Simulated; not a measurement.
## Mg5Se: convergence with k mesh

Input of the first run (k mesh 3 × 3 × 1); the others differ in this setting and in those tied to it:

input.yaml

```yaml
crystal:
  lattice:
    - [5.420468, -1.720512, 0.0]
    - [5.420468, 1.720512, 0.0]
    - [-2.390487, 0.0, 7.551429]
  atoms:
    - { symbol: Se, position: [0.578493, 0.577591, 0.706734] }
    - { symbol: Mg, position: [0.282747, 0.28379, 0.673184] }
    - { symbol: Mg, position: [0.958243, 0.94095, 0.44737] }
    - { symbol: Mg, position: [0.655523, 0.661539, 0.290725] }
    - { symbol: Mg, position: [0.336615, 0.340378, 0.109634] }
    - { symbol: Mg, position: [0.001783, 0.037469, 0.941631] }
hamiltonian:
  xc: pbe
  pseudopotentials: { kind: paw }
kpoints:
  mp_grid: { grid: [3, 3, 1] }
scf:
  occupations: { method: gaussian, width: 0.1 }
output:
  forces: true
  stress: true
  eigenvalues: true
```

Potentials or basis: built-in PAW.

Command:

```sh
$ dft run input.yaml --threads 2 --pin off --max-ram 5632MiB --backend cpu --events-out ev --progress --plain --runs-dir out
```

The cell isn't the ideal one: atoms moved at random, drawn with an rms of 0.05 Å.

The cell comes from a database or a generator and needn't be the stable form of this composition.

Hardware: 2 threads of Arm Neoverse V1, with other jobs on the host.

**Question.** The values tried are 3 × 3 × 1, 3 × 3 × 2, 4 × 4 × 2, 5 × 5 × 2, 6 × 6 × 3, 7 × 7 × 3, 9 × 9 × 4, 11 × 11 × 5, 13 × 13 × 6, loosest first. From which on does the energy stay within 1 meV/atom of the tightest run that finished?

**Answer.** From 11 × 11 × 5 on.

```tsv
k mesh	energy less the tightest run, at zero smearing (meV/atom)	pressure (GPa)	largest force (eV/Å)	SCF cycles	CPU time (s)	peak memory (GiB)
3 × 3 × 1	61.62	0.28	0.455	7	2.8	0.36
3 × 3 × 2	78.92	0.40	0.265	8	4.8	0.37
4 × 4 × 2	-7.67	-0.10	0.430	7	7.3	0.39
5 × 5 × 2	-0.05	-0.04	0.251	8	12	0.41
6 × 6 × 3	4.67	-0.13	0.359	8	24	0.5
7 × 7 × 3	-5.16	-0.17	0.362	8	32	0.56
9 × 9 × 4	1.99	-0.14	0.326	8	69	0.83
11 × 11 × 5	0.00	-0.14	0.321	8	130	1.3
13 × 13 × 6	0.00	-0.14	0.335	8	210	1.9
```

Against the tightest run, the pressure stays within 0.1 GPa from 4 × 4 × 2 on. Not settled before the last step: the largest force (to 0.005 eV/Å). Meshes of other sizes hit other points, so gaps and Fermi surfaces needn't settle smoothly. The tightest run that finished is the yardstick and may itself not be fully converged.
